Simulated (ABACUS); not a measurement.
# TiAs: single point with PBE

TiAs:

```
As Ti
1.0
     3.68019    0.00000    0.00000
    -1.84009    3.18714    0.00000
     0.00000    0.00000    6.02367
As Ti
2 2
Direct
  0.33333 0.66667 0.25000
  0.66667 0.33333 0.75000
  0.00000 0.00000 0.00000
  0.00000 0.00000 0.50000
```

The cell is a database's computed one.

* Program: ABACUS 3.10.1
* Task: single point
* Functional: PBE
* Potentials or basis: GBRV ultrasoft 1.5 PBE
* Cutoff: 544 eV
* Density cutoff: 4354 eV
* Basis: plane waves
* k mesh: 6 × 6 × 4
* Occupations: fermi-dirac, width 0.05 eV
* Spin: no spin polarisation
* Radial cutoff of the potentials (pseudo_rcut): 10 bohr
* SCF threshold on the density: 1e-08
* Max SCF steps: 100
* Eigensolver: dav
* Mixing: broyden
* Mixing share: 0.7
* Symmetry key: 1

- Pressure: 1.3 GPa
- Band gap on the k mesh: none (metal or under the smearing width)

Stress tensor (GPa, compression positive):
```
0.73 0.00 0.00
0.00 0.73 0.00
0.00 0.00 2.48
```

Levels at points of the mesh, in eV from the Fermi level:
```csv
k point,band 14,band 15,band 16,band 17,band 18,band 19,band 20,band 21
"(0.00, 0.00, 0.00)",-1.33,-0.18,-0.18,-0.04,-0.04,0.85,0.85,1.55
"(0.50, 0.50, 0.00)",-3.01,-2.88,-1.50,-1.40,0.61,1.06,1.10,1.34
"(0.00, 0.00, 0.50)",-1.97,-1.97,-1.97,0.42,0.42,0.42,1.05,1.05
"(0.50, 0.50, 0.50)",-2.55,-2.29,-2.29,-0.28,-0.28,1.25,1.59,1.59
```

Run time: 25 s on 4 MPI ranks on Intel(R) Xeon(R) 6975P-C (Granite Rapids), on a shared host, peak memory 0.92 GiB a rank.

Caveat: there are fewer bands than atomic start orbitals, so a level may be missed at k points of high symmetry.
